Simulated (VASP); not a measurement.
# BeSe: convergence, relaxation of the cell

BeSe, F-43m (no. 216), 2 atoms in the cell. LDA; PAW potentials Se, Be (LDA set). VASP 6.6.1. The cell is changed on purpose: volume scaled by 1.03.

Wanted: cell volume within 0.2 %; lattice lengths within 0.1 %; shortest distances from each atom, periodic images included within 0.005 Å.

What the run is for: cell.

The series start from Plane-wave cutoff (eV): 380; k-point mesh: 6 × 6 × 6; Relaxation passes: 2; Ionic threshold (EDIFFG): -0.005; Precision mode (PREC): Accurate; Relaxation algorithm: IBRION=2 POTIM=0.5; Electronic threshold (eV): 1e-6. Each series keeps the choices made before it, and each single choice may use up half of a tolerance. Times cover all steps of a run.

## Plane-wave cutoff (eV)

| Plane-wave cutoff (eV) | Cell volume (Å³) | Lattice lengths, largest deviation against the largest value | Shortest distances from each atom, periodic images included, largest deviation (Å) | Time (s) |
|---|---|---|---|---|
| 250 | 32.87 | 0.068 % | 0.0015 | 6.7 |
| 290 | 32.94 | 0.0022 % | 0.0001 | 6.7 |
| 320 | 32.94 | 0.00056 % | 0.0000 | 9.0 |
| 380 | 32.93 | 0.01 % | 0.0002 | 9.8 |
| 440 | 32.93 | 0.0064 % | 0.0001 | 13 |
| 520 | 32.94 | 0.0025 % | 0.0001 | 14 |
| 650 (reference) | 32.94 | 0 % | 0.0000 | 17 |

## k-point mesh

| k-point mesh | Cell volume (Å³) | Lattice lengths, largest deviation against the largest value | Shortest distances from each atom, periodic images included, largest deviation (Å) | Time (s) |
|---|---|---|---|---|
| 3 × 3 × 3 | 33.73 | 0.81 % | 0.0179 | 4.1 |
| 4 × 4 × 4 | 33.13 | 0.21 % | 0.0047 | 4.8 |
| 5 × 5 × 5 | 32.98 | 0.06 % | 0.0013 | 5.4 |
| 6 × 6 × 6 | 32.94 | 0.018 % | 0.0004 | 6.7 |
| 8 × 8 × 8 | 32.92 | 0.00083 % | 0.0000 | 9.3 |
| 9 × 9 × 9 (reference) | 32.92 | 0 % | 0.0000 | 11 |

## Relaxation passes

| Relaxation passes | Cell volume (Å³) | Lattice lengths, largest deviation against the largest value | Shortest distances from each atom, periodic images included, largest deviation (Å) | Time (s) |
|---|---|---|---|---|
| 1 | 32.94 | 0 % | 0.0000 | 4.9 |
| 2 | 32.94 | 0 % | 0.0000 | 6.7 |
| 3 (reference) | 32.94 | 0 % | 0.0000 | 8.7 |

## Ionic threshold (EDIFFG)

| Ionic threshold (EDIFFG) | Cell volume (Å³) | Lattice lengths, largest deviation against the largest value | Shortest distances from each atom, periodic images included, largest deviation (Å) | Time (s) |
|---|---|---|---|---|
| -0.05 | 32.79 | 0.15 % | 0.0032 | 4.4 |
| -0.02 | 32.94 | 0 % | 0.0000 | 4.9 |
| -0.01 | 32.94 | 0 % | 0.0000 | 4.8 |
| -0.005 | 32.94 | 0 % | 0.0000 | 4.9 |
| -0.002 (reference) | 32.94 | 0 % | 0.0000 | 5.0 |

## Precision mode (PREC)

| Precision mode (PREC) | Cell volume (Å³) | Lattice lengths, largest deviation against the largest value | Shortest distances from each atom, periodic images included, largest deviation (Å) | Time (s) |
|---|---|---|---|---|
| Normal | 32.94 | 0.0011 % | 0.0000 | 3.6 |
| Accurate (reference) | 32.94 | 0 % | 0.0000 | 4.9 |

## Relaxation algorithm

| Relaxation algorithm | Cell volume (Å³) | Lattice lengths, largest deviation against the largest value | Shortest distances from each atom, periodic images included, largest deviation (Å) | Time (s) |
|---|---|---|---|---|
| IBRION=2 POTIM=0.5 | 32.94 | 0 % | 0.0000 | 3.6 |
| IBRION=2 POTIM=0.2 | 32.96 | 0.028 % | 0.0006 | 3.8 |
| IBRION=1 POTIM=0.5 | 32.94 | 0.0056 % | 0.0001 | 3.7 |
| IBRION=1 POTIM=0.2 | 32.93 | 0.0022 % | 0.0001 | 3.8 |

## Electronic threshold (eV)

| Electronic threshold (eV) | Cell volume (Å³) | Lattice lengths, largest deviation against the largest value | Shortest distances from each atom, periodic images included, largest deviation (Å) | Time (s) |
|---|---|---|---|---|
| 0.0001 | 32.94 | 0.0083 % | 0.0002 | 3.2 |
| 1e-5 | 32.93 | 0.0011 % | 0.0000 | 3.3 |
| 1e-6 | 32.94 | 0.0014 % | 0.0000 | 3.6 |
| 1e-7 (reference) | 32.93 | 0 % | 0.0000 | 4.0 |

## Question

The rows run from the loosest to the tightest (no order: relaxation algorithm). For each series: choose the loosest value from which every tighter one stays within half of the tolerance; where there is no order, keep the first row unless others stay within half of the tolerance and take at least 30 % less time, and then take the fastest.

## Answer

- Plane-wave cutoff (eV): 290
- k-point mesh: 6 × 6 × 6
- Relaxation passes: 1
- Ionic threshold (EDIFFG): -0.02
- Precision mode (PREC): Normal
- Relaxation algorithm: IBRION=2 POTIM=0.5
- Electronic threshold (eV): 0.0001

- Ionic threshold (EDIFFG): the chosen run and the next tighter one took the same steps, so the threshold itself isn't tested here.

## All choices together

| Input | Cell volume (Å³) | Lattice lengths, largest deviation against the largest value | Shortest distances from each atom, periodic images included, largest deviation (Å) | Time (s) |
|---|---|---|---|---|
| the program's defaults (naive) | 32.92 | 0.00028 % | 0.0000 | 2.7 |
| chosen settings | 32.94 | 0.026 % | 0.0006 | 3.2 |
| reference settings throughout | 32.92 | 0 % | 0.0000 | 42 |

The tolerance is met.

Values of the reference run: Lattice lengths: 3.597, 3.597, 3.597 Å; Shortest distances from each atom, periodic images included: 2.203, 2.203, 2.203, 2.203, 2.203, 2.203, 2.203, 2.203 Å.

## The input

INCAR.step1:
```
SYSTEM = BeSe
GGA = CA ; ISMEAR = 0
SIGMA = 0.03 ; LWAVE = .False.
LCHARG = .False. ; NSW = 80
PREC = Normal ; LASPH = .True.
LREAL = .False. ; ALGO = Normal
EDIFF = 1E-4 ; NELM = 120
GGA_COMPAT = .False. ; IBRION = 2
ISIF = 3 ; EDIFFG = -0.02
NELMIN = 4 ; ENCUT = 290
EFERMI = MIDGAP ; POTIM = 0.5
```

INCAR.step2, as INCAR.step1 but for:
```
- NSW = 80
- IBRION = 2
- ISIF = 3
- EDIFFG = -0.02
- NELMIN = 4
- POTIM = 0.5
+ ISIF = 2
```

KPOINTS:
```
Automatic mesh
0
Gamma
  6 6 6
  0 0 0
```

POSCAR.step1:
```
BeSe
1.0
    0.0000000000      2.5601006423      2.5601006423
    2.5601006423      0.0000000000      2.5601006423
    2.5601006423      2.5601006423      0.0000000000
Se Be
1 1
Direct
    0.7500000000      0.7500000000      0.7500000000
    0.0000000000      0.0000000000      0.0000000000
```

Commands (each step's output is kept before the next begins):
```
cat potpaw_LDA.64/Se/POTCAR potpaw_LDA.64/Be/POTCAR > POTCAR
cp INCAR.step1 INCAR
cp POSCAR.step1 POSCAR
mpirun -np 1 vasp_std > vasp.out
cp CONTCAR POSCAR
cp INCAR.step2 INCAR
mpirun -np 1 vasp_std > vasp.out
```

The naive input happens to agree within the tolerance here, in 2.7 s.

The chosen input took VASP 6.6.1 3.2 s on 1 core (AMD EPYC 7R13 (Zen 3)), a shared host.
